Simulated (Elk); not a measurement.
An Elk run on Hf with settings drawn from a wide range, so not all are converged; totals and levels move with the basis, and no second program has checked them. The calculation used DFT, PBEsol, all-electron APW+lo, Dirac cores, scalar-relativistic bands (Elk 11.2.3 with local patches). Elk's input is in atomic units.

Command: `OMP_NUM_THREADS=1 elk` The run took about 11 s on 1 thread of a shared machine.

```
tasks
  0
  110
  115

xctype
  22

rgkmax
  7

gmaxvr
  16

lmaxapw
  9

lmaxo
  8

lmaxi
  4

nrmtscf
  1

nempty
  8

epspot
  1e-05

epsengy
  1e-05

maxscl
  100

swidth
  0.004

stype
  1

lradstp
  2

mixtype
  3

hmaxvr
  6

tforce
  .true.

sppath
  './'

avec
  0.00000000000 4.25039822226 4.25039822226
  4.25039822226 0.00000000000 4.25039822226
  4.25039822226 4.25039822226 0.00000000000

atoms
  1
  'Hf.in'
  1
  0.000000000000 0.000000000000 0.000000000000   0.000 0.000 0.000

ngridk
  10 10 10
```

Muffin-tin radii in the species files: Hf 2.47 bohr.

The cell comes from COD entry 1534929, which wasn't checked; take it as a given geometry. The listed cell was then made from it by scaling, straining or moving an atom.

No spin–orbit coupling, which matters for the heavy atoms here.

Question: What does the run give?

Answer: It converged; total energy -15093.2663 Ha, charge error 0.0000 e; sphere charges Hf 69.55 e; gap none; Hf core levels 1s 65172.3, 2s 11134.8, 2p1/2 10634.5, 2p3/2 9443.2, 3s 2532.8, 3p1/2 2311.1, 3p3/2 2055.8, 3d3/2 1680.6, 3d5/2 1624.9, 4s 505.8, 4p1/2 415.0, 4p3/2 356.5, 4d3/2 207.3, 4d5/2 196.6 eV below the Fermi level; 15 SCF iterations.
